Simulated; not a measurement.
Single points with r2SCAN, PAW, spin-restricted, at the geometries given.

Task: Rank them by formation energy per atom at these unrelaxed geometries, against the elements' usual phases, most negative first.
A.
Sr2MgMoO6 (500 eV, 4×4×5 mesh on the cell that ran, as a rule the primitive one, methfessel-paxton 0.028 eV)
```
Sr Mo Mg O
1.0
     0.00037    5.51896    0.00000
     5.51949    0.00000    0.00000
     2.75803    2.75884   -3.92603
Sr Mo Mg O
2 1 1 6
Direct
  0.24770 0.75050 0.50280
  0.75230 0.24950 0.49720
  0.00000 0.00000 0.00000
  0.50000 0.50000 0.00000
  0.25133 0.23293 0.51034
  0.74867 0.76707 0.48966
  0.20984 0.26875 0.00900
  0.79016 0.73125 0.99100
  0.27428 0.78411 0.98446
  0.72572 0.21589 0.01554
```
B.
Nb3Sb (500 eV, 5×5×5 mesh on the cell that ran, as a rule the primitive one, gaussian 0.0114 eV)
```cif
data_structure
_symmetry_space_group_name_H-M 'Pm-3n'
_symmetry_Int_Tables_number 223
_cell_length_a 5.2344
_cell_length_b 5.2344
_cell_length_c 5.2344
_cell_angle_alpha 90.000
_cell_angle_beta 90.000
_cell_angle_gamma 90.000
_cell_volume 143.42
loop_
_atom_site_label
_atom_site_type_symbol
_atom_site_symmetry_multiplicity
_atom_site_Wyckoff_symbol
_atom_site_fract_x
_atom_site_fract_y
_atom_site_fract_z
_atom_site_occupancy
Nb1 Nb 6 c 0.25000 0.00000 0.50000 1
Sb1 Sb 2 a 0.00000 0.00000 0.00000 1
```
C.
LaI (500 eV, 10×10×4 mesh on the cell that ran, as a rule the primitive one, fermi-dirac 0.1 eV)
```
I La
1.0
     3.91330    0.00000    0.00000
    -1.95665    3.38902    0.00000
     0.00000    0.00000    9.67270
I La
2 2
Direct
  0.33330 0.66670 0.25000
  0.66660 0.33330 0.75000
  0.00000 0.00000 0.00000
  0.00000 0.00000 0.50000
```

Result: A (-2.88 eV), C (-1.25 eV), B (-0.35 eV).

Origins: Sr2MgMoO6, a database entry at a rescaled volume; LaI, a database entry at a rescaled volume; Nb3Sb, a database entry at a rescaled volume. Caveats for one or more cells: an odd or shifted mesh can miss the band edges, so this level's true gap may be smaller.

Run times: 3 timed runs behind this (inputs of 4 to 10 atoms) took 53 s to 1.8 min of wall time each, on one thread (processor not recorded). The program was a development build.
